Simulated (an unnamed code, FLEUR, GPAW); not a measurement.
**PBEsol equilibrium volume of 12 crystals in 3 set-ups**

The same calculation (PBEsol, Γ-centred k mesh with a spacing near 0.25 Å⁻¹, Fermi-Dirac smearing of 0.05 eV, no spin-orbit coupling) was run on each cell with:

- A: GPAW, PAW data sets generated for this functional, cutoffs 600 to 800 eV
- B: unnamed-code LAPW, all-electron LAPW, scalar-relativistic
- C: FLEUR, all-electron

Volumes are energy minima over scaled cells at fixed shape and fractions. Among the elements in a form other than the usual one at room conditions: Si, Sn. Not every cell is the stable form of its formula. Spin polarisation and spin-orbit coupling are off unless named.

```tsv
crystal	A (Å³/atom)	B (Å³/atom)	C (Å³/atom)
CaO (Fm-3m)	?	13.543	13.539
BN (P6_3mc, 4 atoms)	5.879	5.876	5.877
NaCl (Fm-3m)	22.028	21.979	21.982
Cu (Fm-3m)	11.463	11.307	11.303
BAs (F-43m)	13.610	13.545	13.545
Si (P6_3/mmc, 4 atoms)	?	20.020	20.022
WC (P-6m2, 2 atoms)	10.280	10.288	10.292
CdS (P6_3mc, 4 atoms)	24.642	24.717	24.722
RbAu (Pm-3m)	32.752	32.525	32.519
Li2Se (Fm-3m)	17.589	17.503	17.504
ZnSe (F-43m)	?	22.353	22.349
Sn (Fd-3m)	34.787	34.985	34.975
```

Problem. Estimate what A gave in the places left open.

Solution. In the rows shown A lies +0.22 % from the mean of the all-electron results in the median. The runs gave CaO 13.639 Å³/atom (+0.72 %); Si 20.086 Å³/atom (+0.32 %); ZnSe 22.349 Å³/atom (-0.01 %). The figures use the values as printed, and the reference carries errors of its own.

Wall times, where recorded: PBEsol equation of state in the unnamed code (12 runs), 15 s to 3.6 min each on 1 to 2 threads. They ran on various AMD EPYC, Arm Neoverse and Intel Xeon processors. Each time covers all that its run computed. The hosts were shared, and the unnamed code was a development build.
